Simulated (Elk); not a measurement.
# GdGa (Cmcm): Fourier components of the computed spin density

```xyz
4
Lattice="2.1272 -5.5381 0.0000 2.1272 5.5381 0.0000 0.0000 0.0000 4.1430" Properties=species:S:1:pos:R:3 pbc="T T T"
Gd    2.1272   -1.5957    3.1072
Gd    2.1272    1.5957    1.0357
Ga    2.1272   -4.7665    3.1072
Ga    2.1272    4.7665    1.0357
```

The geometry is a structure from the Materials Project, held fixed and not relaxed.

Settings: PBE, 6×6×5 k mesh, Fermi–Dirac smearing of 0.05 eV. Elk is version 11.2.3 with local patches, all-electron APW+lo. Site moments are integrated in spheres about the atoms. Seed fields start moments on Gd1↑, Gd2↑.

Site moments (μB): Gd1 7.10, Gd2 7.10, Ga3 -0.02, Ga4 -0.02. Cell moment 15.04 μB.

F_M is the Fourier component of the spin density over the cell (no orbital part, no thermal factor), F_c that of the electron density; indices refer to the reciprocal vectors of the cell shown.

```tsv
h k l	equivalent reflections	sin θ/λ (1/Å)	size of F_M (μB/cell)	size of F_c (e/cell)
0 0 0	1	0.000	15.044	190.00
-1 1 0	2	0.090	3.579	8.86
0 0 -1	2	0.121	0.000	0.00
0 -1 0	4	0.126	7.887	20.93
1 -1 1	4	0.151	11.748	67.40
-1 0 -1	8	0.174	8.815	107.35
-2 1 0	4	0.179	10.187	111.24
-2 2 0	2	0.181	9.736	104.88
-2 1 1	8	0.216	4.263	89.27
2 -2 1	4	0.217	4.747	94.89
1 1 0	2	0.235	9.685	147.32
0 0 2	2	0.241	9.516	146.12
0 2 0	4	0.252	2.191	6.00
3 -2 0	4	0.254	1.688	8.33
1 -1 -2	4	0.258	2.137	5.92
1 1 -1	4	0.264	0.000	0.00
3 -3 0	2	0.271	5.727	24.28
-1 0 2	8	0.272	5.338	18.71
```

Elk makes no search for lower states. Without U a semilocal functional puts the f levels too near the Fermi level, which can change moments and the order of magnetic states; site and cell moments are spin moments. Spin–orbit coupling is left out although heavy atoms are present. With open f shells a run can end in a state that isn't the lowest. None of this fixes the real material's magnetic order: only patterns that fit the cell were computed, at zero temperature, with a functional that can overstate moments.

Time and hardware: the Elk run behind this (4 atoms in its input) took 2.8 min on 2 threads of Arm Neoverse V2. Command: `OMP_NUM_THREADS=2 elk`. The host was shared, so the time is rough.
